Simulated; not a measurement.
# Compressing In2Au

Level of theory: DFT PBEsol, scalar-relativistic, plane waves, PAW. Settings: 420 eV cutoff, 12×12×12 k-mesh, Gaussian smearing of 0.10 eV, no spin polarisation.

The relaxed crystal:

```xyz
3
Lattice="0.0000 3.2700 3.2700 3.2700 0.0000 3.2700 3.2700 3.2700 0.0000" Properties=species:S:1:pos:R:3 pbc="T T T"
In    1.6350    1.6350    1.6350
In    4.9050    4.9050    4.9050
Au    0.0000    0.0000    0.0000
```

Cell and atoms are relaxed at each pressure within the symmetry of the start, at zero temperature, so transitions that lower the symmetry aren't seen. The k-mesh given is that at zero pressure and may differ at others. a, b and c are the lengths of the cell vectors above. ΔH is E + PV over the energy at zero pressure.

Spin–orbit coupling is left out, which can shift energies with elements as heavy as these.

| P (GPa) | V (Å³/atom) | V/V0 | a (Å) | b (Å) | c (Å) | ΔH (eV/atom) |
| --- | --- | --- | --- | --- | --- | --- |
| -3 | 24.58 | 1.054 | 4.707 | 4.707 | 4.707 | -0.448 |
| 0 | 23.31 | 1.000 | 4.624 | 4.624 | 4.624 | 0.000 |
| 3 | 22.40 | 0.961 | 4.564 | 4.564 | 4.564 | 0.427 |
| 8 | 21.31 | 0.914 | 4.488 | 4.488 | 4.488 | 1.108 |
| 15 | 20.23 | 0.868 | 4.411 | 4.411 | 4.411 | 2.014 |
| 30 | 18.67 | 0.801 | 4.295 | 4.295 | 4.295 | 3.829 |
| 60 | 16.81 | 0.721 | 4.147 | 4.147 | 4.147 | 7.135 |

Time and hardware: 7 of the runs behind this (inputs of 3 atoms) needed 14 to 39 s of wall time each (median 32 s), on one thread of Arm Neoverse V1 or Arm Neoverse V2. For example: PBEsol cell relaxation, 27 s. Launch command: `dft run input.yaml --threads 1 --pin off --max-ram 2560MiB --backend cpu --events-out ev --progress --plain --runs-dir out`. The hosts were shared, and the program was a development build.
